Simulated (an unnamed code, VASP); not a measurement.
Two plane-wave programs on ZrN

File INCAR:

```
SYSTEM = ZrN
PREC = Accurate
ENCUT = 520
EDIFF = 1E-7
ISMEAR = -1
SIGMA = 0.05
LREAL = .FALSE.
LASPH = .TRUE.
NELM = 80
ALGO = Normal
ISIF = 2
LWAVE = .FALSE.
LCHARG = .FALSE.
GGA = PE
NBANDS = 25
```

Contents of KPOINTS:

```
regular mesh
0
G
  10 10 5
  0 0 0
```

Contents of POSCAR:

```
ZrN
1.0
    3.2291884032      0.0000000000      0.0000000000
   -1.6145942016      2.7965591908      0.0000000000
    0.0000000000      0.0000000000      5.5624188737
Zr N
2 2
Direct
    0.6666666667      0.3333333333      0.7500000000
    0.3333333333      0.6666666667      0.2500000000
    0.0000000000      0.0000000000      0.5000000000
    0.0000000000      0.0000000000      0.0000000000
```

The input input.yaml:

```yaml
crystal:
  lattice:
    - [3.2291884032, 0.0, 0.0]
    - [-1.6145942016, 2.7965591908, 0.0]
    - [0.0, 0.0, 5.5624188737]
  atoms:
    - { symbol: Zr, position: [0.6666666667, 0.3333333333, 0.75] }
    - { symbol: Zr, position: [0.3333333333, 0.6666666667, 0.25] }
    - { symbol: "N", position: [0.0, 0.0, 0.5] }
    - { symbol: "N", position: [0.0, 0.0, 0.0] }
hamiltonian:
  xc: pbe
  pseudopotentials: { kind: paw }
kpoints:
  mp_grid: { grid: [10, 10, 5] }
scf:
  occupations: { method: fermi_dirac, width: 0.05 }
output:
  forces: true
  stress: true
  eigenvalues: true
```

Change from the starting cell: volume scaled by 1.04.

Alike in both runs: task single point; functional PBE; k mesh 10 × 10 × 5; occupations fermi-dirac, width 0.05 eV; no spin polarisation.

```csv
,VASP,unnamed code
version,VASP 6.6.1,unnamed code
potentials or method,"VASP PAW PBE potentials, release 64 (Zr_sv, N)",unnamed-code PAW
plane-wave cutoff (eV),520,420
valence electrons in the cell,34,34
```

VASP gave:

```
gap on the k mesh at the Fermi level (eV)       : none
pressure (GPa)                                  : -7.8
largest component of the traceless stress (GPa) : 0.24
```

Task: Which values does the unnamed code return?

Result: gap on the k mesh at the Fermi level (eV): none; pressure (GPa): -8.1; largest component of the traceless stress (GPa): 0.25.

A gap of «none» marks a metal or a gap that the smearing closes. With one functional, cell and mesh, what is left measures potentials, basis and numerics.

Caveats: the pressure holds a Pulay correction of +0.4 GPa for the finite cutoff (unnamed code).

Cost of the runs:

- unnamed code: 3.7 s of wall time on 2 threads of an Intel Xeon at 2.7 GHz, started by `dft run input.yaml --threads 2 --pin off --max-ram 5120MiB --backend cpu --events-out ev --progress --plain --runs-dir out`.

Each time is that of a single run on a shared host, so it is rough. A time includes anything else that the run computed. The unnamed code was a development build. These times show the scale of the cost.
